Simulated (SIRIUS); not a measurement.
Crystal: PtS.

```
Pt S
1.0
     3.49446    0.00000    0.00000
     0.00000    3.49446    0.00000
     0.00000    0.00000    6.11629
Pt S
2 2
Direct
  0.00000 0.50000 0.00000
  0.50000 0.00000 0.50000
  0.00000 0.00000 0.25000
  0.00000 0.00000 0.75000
```

The cell comes from a database or a generator and needn't be the stable form of this composition.

Base run:

- Program: SIRIUS 7.12.0
- Functional: BLYP
- Potentials or basis: all-electron FP-LAPW
- Cutoff: 216 eV
- Basis: apw+lo standard
- k mesh: 5 × 5 × 3
- Occupations: fermi-dirac, width 0.05 eV
- Spin: no spin polarisation

Its results: band gap on the k mesh 0.97 eV, direct.

Question: The run is repeated on the same cell with these changes: functional from BLYP to LDA. What comes out?

Answer: Band gap on the k mesh 0.89 eV, direct.

Caveats: spin-orbit coupling is left out, which moves the levels of the heavy elements; an odd mesh through Γ misses points on the zone boundary, where band edges often lie.

Not every run made on this cell is shown here.

Wall-clock times with 4 atoms in the input: LDA single point, 2.8 min; BLYP single point, 3.6 min. They ran on one thread of Arm Neoverse V1. Each time covers all that its run computed. The hosts were shared, so the times are rough.
